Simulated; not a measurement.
The system is SiO2 (Cristobalite).

```
Si O
1.0
     4.98200    0.00000    0.00000
     0.00000    4.98200    0.00000
     0.00000    0.00000    6.96300
Si O
4 8
Direct
  0.79897 0.20103 0.75000
  0.70103 0.70103 0.50000
  0.20103 0.79897 0.25000
  0.29897 0.29897 0.00000
  0.10347 0.23989 0.82187
  0.26011 0.60347 0.07187
  0.89653 0.76011 0.32187
  0.73989 0.39653 0.57187
  0.60347 0.26011 0.92813
  0.76011 0.89653 0.67813
  0.39653 0.73989 0.42813
  0.23989 0.10347 0.17813
```

Base run:

```yaml
Program: an electronic-structure code
Functional: PBE
Potentials_or_basis: built-in PAW
Cutoff: 300 eV
Density_cutoff: 1200 eV
k_mesh: 6 × 6 × 4
Occupations: fermi-dirac, width 0.05 eV
Spin: no spin polarisation
```

Its results: band gap on the k mesh 5.70 eV, direct; pressure 6.2 GPa; largest force 0.410 eV/Å.

Task: The run is repeated on the same cell with these changes: functional from PBE to RPBE; cutoff from 300 eV to 420 eV (not typed: the program's choice for these potentials). What comes out?

Result: Band gap on the k mesh 5.97 eV, direct; pressure 9.1 GPa; largest force 0.545 eV/Å.

RPBE binds less tightly than PBE, so the same cell stands under more pressure.

Caveats: the cell was measured hot, at 340 K; the pressure holds a Pulay correction of +20.3 GPa for the finite cutoff (some runs); the cutoff lies under the one recommended for these potentials (some runs); the PAW data sets come from PBE, with cores solved anew for the run's functional, which leaves a small shift of forces and pressure (some runs).

Wall-clock times with 12 atoms in the input: PBE single point, 3.2 s; RPBE band structure, 22 s. They ran on 4 threads of Intel Xeon Platinum 8259CL (Skylake/Cascade Lake). Launch command: `dft run input.yaml --threads 4 --pin off --max-ram 11264MiB --backend cpu --events-out ev --progress --plain --runs-dir out`. The times give a sense of scale, and aren't a controlled comparison. The hosts were shared, and the program was a development build.
